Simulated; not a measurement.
System: NbFeO4 (parent space group No. 12, strained and rattled), 12 atoms in the cell.

The calculation used an electronic-structure code, PBE, plane waves, PAW datasets (generated soft set 1).

Cutoff 700 eV; k-mesh 3×2×2 Γ-centred; Fermi–Dirac smearing of 0.15 eV; starting moments Fe1 4, Fe2 -4 μB.

```
Fe Nb O
1.0
     0.03389   -3.77731   -0.00199
    -6.21466    1.94396   -0.02593
     1.97299   -0.02115   -6.36225
Fe Nb O
2 2 8
Cartesian
  -2.9016 0.4565 -6.0083
  -2.2710 -1.4631 -3.2925
  -4.9374 0.4287 -3.1399
  -0.3707 -1.5011 -6.1304
  -2.7848 0.4249 -3.7899
  -2.4203 -1.5263 -5.7031
  -0.9208 0.3637 -5.9340
  -4.4222 -1.5025 -3.4760
  1.4283 -1.5573 -5.3959
  -0.5205 -1.5444 -3.7345
  -5.1514 0.4302 -1.4195
  -2.2046 -1.4509 -1.5962
```

Forces on the other atoms:

```csv
atom,Fx (eV/Å),Fy (eV/Å),Fz (eV/Å)
Fe1,-0.800,-0.685,2.956
Fe2,-1.739,0.079,-3.925
Nb3,1.376,-0.390,-4.888
O5,-0.309,-0.318,0.675
O6,0.004,0.750,-0.303
O7,1.474,0.253,-0.349
O8,-0.560,0.551,1.026
O10,1.545,0.051,-0.537
O11,-0.570,-0.147,1.405
O12,0.253,-0.035,3.834
```

(1) What forces (eV/Å) act on O9 and Nb4, and what is the pressure?

Results:

(1) O9: (-1.498, 0.082, -1.394); Nb4: (0.823, -0.192, 1.499). The pressure is 10.21 GPa.

The stress includes the program's correction for the finite plane-wave basis.

The k-mesh is coarse, so these values belong to this mesh and can lie far from the converged ones. One magnetic order was tried; another may lie lower.
